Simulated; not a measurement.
Write the native input for the program that does the following.

| Property | Result |
| --- | --- |
| Task | band structure |
| Functional | r2SCAN |
| Potentials or basis | built-in PAW |
| Cutoff | 500 eV (not typed: the program's choice for these potentials) |
| k mesh | 8 × 8 × 8 |
| Occupations | fermi-dirac, width 0.05 eV |
| Spin | spin-orbit coupling, no magnetisation |
| Path | [["G", "X", "M", "G", "R", "X"], ["M", "R"]] |
| Points for each segment of the path | 14 |

LiPb:

```
CELL_PARAMETERS angstrom
3.52200 0.00000 0.00000
0.00000 3.52200 0.00000
0.00000 0.00000 3.52200
ATOMIC_POSITIONS crystal
Pb 0.00000 0.00000 0.00000
Li 0.50000 0.50000 0.50000
```

These files were run (other wordings do the same):

input.yaml

```yaml
crystal:
  lattice:
    - [3.522, 0.0, 0.0]
    - [0.0, 3.522, 0.0]
    - [0.0, 0.0, 3.522]
  atoms:
    - { symbol: Pb, position: [0.0, 0.0, 0.0] }
    - { symbol: Li, position: [0.5, 0.5, 0.5] }
hamiltonian:
  xc: r2scan
  pseudopotentials: { kind: paw_fr }
magnetization:
  noncollinear: true
  spin_orbit: true
kpoints:
  mp_grid: { grid: [8, 8, 8] }
  band_path:
    path:
      - [[0.0, 0.0, 0.0], [0.0, 0.5, 0.0], [0.5, 0.5, 0.0], [0.0, 0.0, 0.0], [0.5, 0.5, 0.5], [0.0, 0.5, 0.0]]
      - [[0.5, 0.5, 0.0], [0.5, 0.5, 0.5]]
    npoints: 14
scf:
  occupations: { method: fermi_dirac, width: 0.05 }
  n_extra_bands: 6
output:
  forces: true
  stress: true
  eigenvalues: true
  fatbands: false
```

Potentials or basis: built-in PAW.

The run is started by

```sh
$ dft run input.yaml --threads 2 --pin off --max-ram 5632MiB --backend cpu --events-out ev --progress --plain --runs-dir out
```

It gave:

```yaml
Pressure: 0.7 GPa
Band_gap_on_the_k_mesh: none (metal or under the smearing width)
```

Caveat: the PAW data sets come from PBE, with cores solved anew for the run's functional, which leaves a small shift of forces and pressure.

It took 21 s on 2 threads of Arm Neoverse V2, on a shared host, peak memory 0.54 GiB.
